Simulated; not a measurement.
All numbers below come from an electronic-structure code, DFT PBE, scalar-relativistic, plane waves, PAW, and for the lanthanide a 4f-in-core norm-conserving potential. Cutoff 660 eV, Γ-centred meshes of about 0.25 Å⁻¹ or finer for metals and 0.3 Å⁻¹ for insulators (2π included), Gaussian smearing. No spin polarisation. Cell and atoms relax within the symmetry of the start, first on a coarse mesh.

One candidate of a structure search for NdSb was built on the sites of a database cell of CaTe (P6_3/mmc), with a guessed size:

```
CELL_PARAMETERS angstrom
4.45589 0.00000 0.00000
-2.22794 3.85891 0.00000
0.00000 0.00000 7.64923
ATOMIC_POSITIONS crystal
Nd 0.00000 0.00000 0.50000
Nd 0.00000 0.00000 0.00000
Sb 0.66667 0.33333 0.25000
Sb 0.33333 0.66667 0.75000
```

**Question.** Where does the relaxation end?

**Answer.** It goes from P6_3/mmc at 32.9 Å³/atom to P6_3/mmc at 33.7 Å³/atom, and is of the nickel arsenide type. Conventional cell: a = 4.469 Å, c = 7.805 Å. Nd is surrounded by 6 Sb at 3.23 Å; Sb has 6 Nd at 3.23 Å.

```cif
data_structure
_symmetry_space_group_name_H-M 'P6_3/mmc'
_symmetry_Int_Tables_number 194
_cell_length_a 4.4689
_cell_length_b 4.4689
_cell_length_c 7.8049
_cell_angle_alpha 90.000
_cell_angle_beta 90.000
_cell_angle_gamma 120.000
_cell_volume 134.99
loop_
_atom_site_label
_atom_site_type_symbol
_atom_site_symmetry_multiplicity
_atom_site_Wyckoff_symbol
_atom_site_fract_x
_atom_site_fract_y
_atom_site_fract_z
_atom_site_occupancy
Nd1 Nd 2 a 0.00000 0.00000 0.50000 1
Sb1 Sb 2 d 0.66667 0.33333 0.25000 1
```

**Question.** Compare it with the best structure found for NdSb at this level.

**Answer.** It lies 126 meV/atom above the lowest cell, into which a cell as deposited in COD also relaxes. That cell is of the rock salt type. Space group Fm-3m (No. 225), cubic, a = 6.385 Å. Nd is surrounded by 6 Sb at 3.19 Å; Sb has 6 Nd at 3.19 Å. Counting Sb atoms around Nd (those within 1.25 times the shortest such distance or 1.15 times the sum of covalent radii, 1.27 where that leaves under three), the guess's end and the lowest cell both have Nd 6. The lowest cell has 32.5 Å³/atom and no gap on its mesh; the guess's end has none either.

Spin–orbit coupling, which can matter for Sb, is left out. The guess's end is held by its symmetry and can be a saddle point. Forms with larger cells weren't tried and may lie lower. Some structure types and database cells were kept out of the candidates from the start, so a known form may be missing.

The lanthanide is trivalent by construction, without f bands, f moments or other valences.

Time and hardware: 4 of the runs behind this (PBE cell relaxation; inputs of 2 to 4 atoms) took 15 to 91 s of wall time each, on one thread of Intel Xeon Platinum 8375C (Ice Lake). Launch command: `dft run input.yaml --threads 1 --pin off --max-ram 2816MiB --backend cpu --events-out ev --progress --plain --runs-dir out`. The hosts were shared, so the times are rough. The program was a development build.
